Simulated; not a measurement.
CaCl2 (Pnnm) from a database of computed structures was relaxed with 4 functionals, cell and atoms free, the symmetry of the start kept (meshes: PBE 4×4×6, r2SCAN 4×4×6, PBEsol 4×4×6, LDA 4×4×6). Spin-unpolarised throughout; all numbers are computed.

The PBE result:
```cif
data_structure
_symmetry_space_group_name_H-M 'P 1'
_symmetry_Int_Tables_number 1
_cell_length_a 6.4318
_cell_length_b 6.4822
_cell_length_c 4.1945
_cell_angle_alpha 90.000
_cell_angle_beta 90.000
_cell_angle_gamma 90.000
_cell_volume 174.88
loop_
_atom_site_label
_atom_site_type_symbol
_atom_site_fract_x
_atom_site_fract_y
_atom_site_fract_z
_atom_site_occupancy
Ca1 Ca 0.50000 0.50000 0.50000 1
Ca2 Ca 0.00000 0.00000 0.00000 1
Cl1 Cl 0.79803 0.19070 0.50000 1
Cl2 Cl 0.20197 0.80930 0.50000 1
Cl3 Cl 0.70197 0.69070 0.00000 1
Cl4 Cl 0.29803 0.30930 0.00000 1
```

The symmetry is Pnnm (No. 58, orthorhombic); conventional cell a = 6.432 Å, b = 6.482 Å, c = 4.195 Å, 29.15 Å³ an atom. Around Ca lie 6 Cl at 2.76–2.77 Å; around Cl lie 3 Ca at 2.76–2.77 Å.

Q: Order the functionals by the relaxed volume, smallest first.
A. r2SCAN
B. LDA
C. PBEsol
D. PBE

A: B (25.63 Å³/atom), C (27.33 Å³/atom), A (28.08 Å³/atom), D (29.15 Å³/atom).

Q: How does the cell change with PBEsol?

A: a = 6.193 Å, b = 6.421 Å, c = 4.124 Å; the volume differs by -6.2 % from PBE's. Around Ca lie 6 Cl at 2.72 Å; around Cl lie 3 Ca at 2.72 Å.

Q: How does the cell change with r2SCAN?

A: a = 6.246 Å, b = 6.492 Å, c = 4.155 Å; the volume differs by -3.7 % from PBE's. Ca has 6 Cl at 2.74–2.75 Å; Cl has 3 Ca at 2.74–2.75 Å.

Q: Held at the r2SCAN cell, what mean stress does LDA find, and does its sign point to its own minimum?

A: Yes. LDA -2.74 GPa, and its relaxed volume is -8.7 % from r2SCAN's. Compression counts positive, so a positive stress asks for a larger cell.

Wall-clock times with 6 atoms in the input: LDA single point, 4.7 s; PBE band structure, 8 s; PBE relaxation, 24 s; LDA relaxation, 31 s; PBEsol relaxation, 39 s; r2SCAN relaxation, 63 s. They ran on 2 threads of AMD EPYC 7R13 (Zen 3). Launch command: `dft run input.yaml --threads 2 --pin off --max-ram 18432MiB --backend cpu --events-out ev --progress --plain --runs-dir out`. This isn't a like-for-like benchmark. The hosts were shared, so the times are rough. The program was a development build.
